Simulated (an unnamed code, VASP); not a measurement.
This is a calculation of CsH for VASP 6.6.1.

File INCAR:

```
SYSTEM = CsH
  PREC = Accurate
  ENCUT = 520
  EDIFF = 1E-7
  ISMEAR = -1
  SIGMA = 0.05
  LREAL = .False.
  LASPH = .True.
  NELM = 100
  ALGO = Normal
  ISIF = 2
  LWAVE = .False.
  LCHARG = .False.
  GGA = PE
  NBANDS = 12
```

Contents of KPOINTS:

```
regular mesh
0
Gamma
  7 7 7
  0 0 0
```

Contents of POSCAR:

```
CsH
1.0
    3.8932983086      0.0000000000      0.0000000000
    0.0000000000      3.8932983086      0.0000000000
    0.0000000000      0.0000000000      3.8932983086
Cs H
1 1
Direct
    0.0000000000      0.0000000000      0.0000000000
    0.5000000000      0.5000000000      0.5000000000
```

Potentials or basis: VASP PAW PBE potentials, release 64 (Cs_sv, H).

Run with:

```bash
$ cat potpaw_PBE.64/Cs_sv/POTCAR potpaw_PBE.64/H/POTCAR > POTCAR
$ mpirun -np 1 vasp_std > vasp.out
```

Q: Set up the same calculation for the unnamed code. Potentials there: unnamed-code PAW.

A: As run (the cutoff follows the program's own potentials):

input.yaml

```yaml
crystal:
  lattice:
    - [3.8932983086, 0.0, 0.0]
    - [0.0, 3.8932983086, 0.0]
    - [0.0, 0.0, 3.8932983086]
  atoms:
    - { symbol: Cs, position: [0.0, 0.0, 0.0] }
    - { symbol: H, position: [0.5, 0.5, 0.5] }
hamiltonian:
  xc: pbe
  pseudopotentials: { kind: paw }
kpoints:
  mp_grid: { grid: [7, 7, 7] }
scf:
  occupations: { method: fermi_dirac, width: 0.05 }
output:
  forces: true
  stress: true
  eigenvalues: true
```

Potentials or basis: unnamed-code PAW.

Run with:

```bash
$ dft run input.yaml --threads 1 --pin off --max-ram 3584MiB --backend cpu --events-out ev --progress --plain --runs-dir out
```

Both were run:

|  | VASP | unnamed code | unnamed code less VASP |
| --- | --- | --- | --- |
| gap on the k mesh at the Fermi level (eV) | 2.90 | 2.92 | +0.022 |
| least direct gap on the mesh (eV) | 3.10 | 3.11 | +0.011 |
| pressure (GPa) | -0.3 | -0.3 | -0.02 |

Caveats: spin-orbit coupling is left out, which moves the levels of the heavy elements; an odd mesh through Γ misses points on the zone boundary, where band edges often lie (VASP); odd divisions of the mesh miss points on the zone boundary, where band edges often lie, so the gap on the mesh can be too wide (unnamed code).

Time and hardware:

- unnamed code: 0.91 s of wall time on 1 thread of an Intel Xeon at 2.3 GHz, started by `dft run input.yaml --threads 1 --pin off --max-ram 3584MiB --backend cpu --events-out ev --progress --plain --runs-dir out`.

Each time is that of a single run on a host shared with other jobs, which can slow it. A run may also have computed things that aren't shown. The unnamed code was a development build.
